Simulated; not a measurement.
## NaScO2 (R-3m), axial (c/a) deformation path

Theory: DFT LDA, scalar-relativistic, plane waves, PAW. Settings: plane waves to 420 eV, k-mesh 9×9×9 (Γ-centred), Gaussian smearing 0.05 eV. No spin polarisation. Energies are free energies at this smearing, counted from the undisturbed cell; pressure is positive in compression.

Zero of the scan (as given, not relaxed at this level; it stands at -10.1 GPa, and it needn't be the usual structure):

```
Na Sc O
1.0
     1.58300    0.91395    5.42333
    -1.58300    0.91395    5.42333
     0.00000   -1.82789    5.42333
Na Sc O
1 1 2
Cartesian
  0.0000 0.0000 8.1350
  0.0000 0.0000 0.0000
  0.0000 0.0000 4.2627
  0.0000 0.0000 12.0073
```

At fixed volume and fractional coordinates, lengths along (0.000, 0.000, 1.000) are scaled against those across it; ρ is that ratio over its starting value. At -10 GPa the given cell is far from its own equilibrium, so these figures belong to a strongly strained crystal.

| ρ | ΔE (meV/atom) | pressure (GPa) | gap on the mesh (eV) |
| --- | --- | --- | --- |
| 0.800 | 176.3 | ? | ? |
| 0.850 | 97.9 | -12.8 | 3.59 |
| 0.920 | 25.7 | -11.4 | 3.77 |
| 0.960 | 5.3 | -10.8 | 3.79 |
| 1.000 | 0.0 | -10.1 | 3.69 |
| 1.050 | 14.5 | -9.5 | 3.51 |
| 1.100 | 51.6 | -8.8 | 3.28 |
| 1.200 | ? | ? | 2.70 |
| 1.300 | 403.9 | -6.7 | 1.99 |

(1) Give the withheld values.

Results:

(1) pressure (GPa) at ρ = 0.800: -13.9; gap on the mesh (eV) at ρ = 0.800: 3.41; ΔE (meV/atom) at ρ = 1.200: 189.4; pressure (GPa) at ρ = 1.200: -7.7.

Time and hardware: 9 of the runs behind this (LDA single point; inputs of 4 atoms) took 3.7 to 4.5 s of wall time each (median 4.4 s), on one thread (processor not recorded). The program was a development build.
